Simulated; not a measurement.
# TiRh: what symmetry allows forces and stress to be

```
CELL_PARAMETERS angstrom
2.90021 0.01832 0.00251
0.01832 2.90021 -0.00251
0.00281 -0.00281 3.30183
ATOMIC_POSITIONS crystal
Ti 0.47541 0.52459 0.46771
Rh 0.02459 0.97541 0.03229
```

Theory: DFT PBE, scalar-relativistic, plane waves, PAW.

Cutoff 420 eV; k points 12×12×12 on the computed 2-atom cell (Γ-centred); Gaussian smearing, width 0.10 eV; no spin polarisation.

This distorted cell has space group Cm, with 2 operations.

Without a calculation: in which directions can each atom feel a force?

A force must be left unchanged by every operation that keeps its atom in place, so it lies in the space that those operations leave fixed. Atoms that the group maps onto each other feel forces of one size.
```csv
atom,site symmetry,operations at the site,equivalent to atom,allowed force (Cartesian)
Ti1,m,2,1,"in the plane normal to (0.71, 0.71, 0.00)"
Rh2,m,2,2,"in the plane normal to (0.71, 0.71, 0.00)"
```

That leaves 4 independent force components of 6, tied by 2 conditions that the forces sum to zero, so 2 remain. A relaxation in this cell that keeps the symmetry moves the atoms in these directions alone.

And the stress tensor?

It must be invariant under the point group, which leaves 4 independent components: xx = yy. Further linear relations between components hold in this frame.

Do the computed values obey this?

Yes. Forces (eV/Å):
```
Ti1  0.872 -0.872  1.615
Rh2 -0.872  0.872 -1.615
```

Stress (GPa, compression positive, xx yy zz yz xz xy): 23.24 23.24 24.63 -2.08 2.08 -1.79. The program imposes the same operations on density, forces and stress, so this confirms the analysis and is no independent test of the calculation.

The PBE single point behind this (2 atoms in its input) needed 39 s of wall time on one thread (processor not recorded). The command was `dft run input.yaml --threads 1 --pin off --max-ram 1331MiB --backend cpu --events-out ev --progress --plain --runs-dir out`. The program was a development build.
